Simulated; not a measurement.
Density of states of MoSeS (P-6m2, a = 3.211 Å, b = 3.211 Å, c = 12.414 Å, α = 90.00°, β = 90.00°, γ = 120.00°), in states per eV and primitive cell, averaged over bins of 0.3 eV. Computed with an electronic-structure code, DFT PBE+D3(BJ), scalar-relativistic, plane waves, PAW.

Settings: cutoff 420 eV, Γ-centred mesh 12×12×4 on the computed 6-atom cell, Gaussian smearing of 0.02 eV; no spin polarisation.

The cell is relaxed at this level. The states (both spins) are summed by tetrahedra on a 18×18×6 mesh at the self-consistent density. Energies are bin centres; the table starts no lower than −8 eV and ends at 6 eV, or lower where the solved bands end.

The gap is 0.66 eV at this level, with the zero inside it.

```
E − E_F (eV) total Mo 4d S 3p Se 4p Mo 5s
       -7.10   0.31   0.07  0.16   0.05   0.01
       -6.80   1.77   0.42  1.02   0.15   0.09
       -6.50   4.70   1.45  2.38   0.57   0.14
       -6.20   3.02   0.80  1.25   0.76   0.11
       -5.90   4.68   1.17  1.32   1.89   0.12
       -5.60   4.98   1.34  1.14   2.19   0.10
       -5.30   3.86   1.03  1.53   0.94   0.10
       -5.00   4.09   1.13  1.73   0.78   0.12
       -4.70   4.35   1.26  1.71   1.08   0.07
       -4.40   5.44   1.78  1.75   1.51   0.09
       -4.10   5.61   1.83  1.58   1.72   0.12
       -3.80   4.52   1.52  1.27   1.49   0.04
       -3.50   4.60   1.66  1.25   1.48   0.03
       -3.20   5.52   2.04  2.00   1.24   0.03
       -2.90   5.25   1.51  2.19   1.26   0.02
       -2.60   5.27   1.24  1.83   1.93   0.02
       -2.30   5.08   1.52  1.54   1.79   0.02
       -2.00   5.70   2.86  0.99   1.59   0.05
       -1.70   5.42   2.93  0.73   1.52   0.05
       -1.40   3.09   1.78  0.24   0.95   0.01
       -1.10   3.36   1.55  0.18   1.50   0.02
       -0.80   2.33   1.33  0.12   0.77   0.02
       -0.50   0.41   0.27  0.05   0.07   0.00
       -0.20   0.00   0.00  0.00   0.00   0.00
        0.10   0.00   0.00  0.00   0.00   0.00
        0.40   0.42   0.30  0.07   0.02   0.01
        0.70   2.73   1.79  0.60   0.18   0.03
        1.00   4.75   3.16  1.05   0.30   0.04
        1.30   7.60   4.77  1.70   0.59   0.10
        1.60   6.37   3.81  1.24   0.94   0.06
        1.90   7.09   4.13  0.99   1.51   0.09
        2.20   5.55   2.98  0.72   1.41   0.04
        2.50   4.91   2.40  0.85   1.27   0.02
        2.80   3.71   1.67  1.01   0.78   0.00
        3.10   3.56   1.62  0.81   0.78   0.00
        3.40   2.67   1.19  0.29   0.97   0.01
        3.70   2.53   1.10  0.19   1.01   0.01
        4.00   1.44   0.69  0.12   0.48   0.01
        4.30   0.00   0.00  0.00   0.00   0.00
        4.60   0.00   0.00  0.00   0.00   0.00
        4.90   0.29   0.01  0.02   0.00   0.14
        5.20   0.80   0.03  0.04   0.02   0.33
        5.50   1.58   0.06  0.06   0.05   0.51
        5.80   1.75   0.06  0.07   0.06   0.50
```

The columns after the total are the main Löwdin projections on the occupied valence shells of the potentials; 3 others are left out. The rest of the total lies in those, in shells that are empty in the free atom, which aren't projected, and between the atoms.

A ferromagnetic start lost its moments in a first run, so spin was left out; other magnetic orders weren't tried.

Whether MoSeS exists in this form wasn't checked.

Cost: 1 run of about 3.9 core-minutes, on Arm Neoverse V2 (shared hosts).